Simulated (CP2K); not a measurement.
A run of CP2K 2026.2:

in2au_scf.inp

```
&GLOBAL
  PROJECT in2au_scf
  RUN_TYPE ENERGY_FORCE
  PRINT_LEVEL LOW
&END GLOBAL
&FORCE_EVAL
  METHOD QS
  STRESS_TENSOR ANALYTICAL
  &DFT
    BASIS_SET_FILE_NAME BASIS_MOLOPT_UZH
    POTENTIAL_FILE_NAME POTENTIAL_UZH
    &MGRID
      CUTOFF 500
      REL_CUTOFF 60
      NGRIDS 4
    &END MGRID
    &QS
      METHOD GPW
      EPS_DEFAULT 1.0E-10
    &END QS
    &KPOINTS
      SCHEME MONKHORST-PACK 7 7 7
      GAMMA_CENTERED T
      SYMMETRY T
      SYMMETRY_BACKEND SPGLIB
    &END KPOINTS
    &SCF
      SCF_GUESS ATOMIC
      EPS_SCF 1.0E-6
      MAX_SCF 100
      ADDED_MOS 15
      CHOLESKY OFF
      EPS_EIGVAL 1.0E-7
      &DIAGONALIZATION ON
        ALGORITHM STANDARD
      &END DIAGONALIZATION
      &MIXING ON
        METHOD BROYDEN_MIXING
        ALPHA 0.4
        BETA 1.5
        NBUFFER 8
      &END MIXING
      &SMEAR ON
        METHOD FERMI_DIRAC
        ELECTRONIC_TEMPERATURE [K] 580.226
      &END SMEAR
    &END SCF
    &XC
      &XC_FUNCTIONAL
        &GGA_X_PBE_SOL
        &END GGA_X_PBE_SOL
        &GGA_C_PBE_SOL
        &END GGA_C_PBE_SOL
      &END XC_FUNCTIONAL
    &END XC
    &PRINT
      &KPOINTS ON
      &END KPOINTS
      &MULLIKEN ON
      &END MULLIKEN
      &MO ON
        ENERGIES T
        OCCUPATION_NUMBERS T
        &EACH
          QS_SCF 0
        &END EACH
        ADD_LAST NUMERIC
      &END MO
      &LOWDIN ON
      &END LOWDIN
      &HIRSHFELD ON
        SHAPE_FUNCTION DENSITY
      &END HIRSHFELD
    &END PRINT
  &END DFT
  &SUBSYS
    &CELL
      ABC 4.5976082913 4.5976082913 4.5976082913
      ALPHA_BETA_GAMMA 60.0000000004 60.0000000006 60.0000000004
      PERIODIC XYZ
    &END CELL
    &COORD
      Au  0.0000000000 0.0000000000 0.0000000000
      In  6.8964124369 3.9816455769 2.8154485877
      In  2.2988041456 1.3272151923 0.9384828626
    &END COORD
    &KIND Au
      BASIS_SET TZVP-MOLOPT-PBE-GTH-q11
      POTENTIAL GTH-PBE-q11
    &END KIND
    &KIND In
      BASIS_SET TZVP-MOLOPT-PBE-GTH-q13
      POTENTIAL GTH-PBE-q13
    &END KIND
    &PRINT
      &ATOMIC_COORDINATES ON
      &END ATOMIC_COORDINATES
      &CELL ON
      &END CELL
      &SYMMETRY ON
      &END SYMMETRY
    &END PRINT
  &END SUBSYS
  &PRINT
    &FORCES ON
    &END FORCES
    &STRESS_TENSOR ON
    &END STRESS_TENSOR
  &END PRINT
&END FORCE_EVAL
```

Potentials or basis: POTENTIAL_UZH Au GTH-PBE-q11, In GTH-PBE-q13; TZVP-MOLOPT-PBE-GTH basis.

The run is started by

```sh
$ OMP_NUM_THREADS=1 cp2k.psmp -i in2au_scf.inp -o in2au_scf.out
```

Hardware: 1 thread of Arm Neoverse V1 (shared host).

Question: How long does it take, and how much memory?

Answer: Run time: 2.8 min on 1 thread of Arm Neoverse V1, with other jobs on the host, peak memory 0.56 GiB. Counts: scf iterations 15, k points 20, basis 102, bands 34, force evaluations 1.
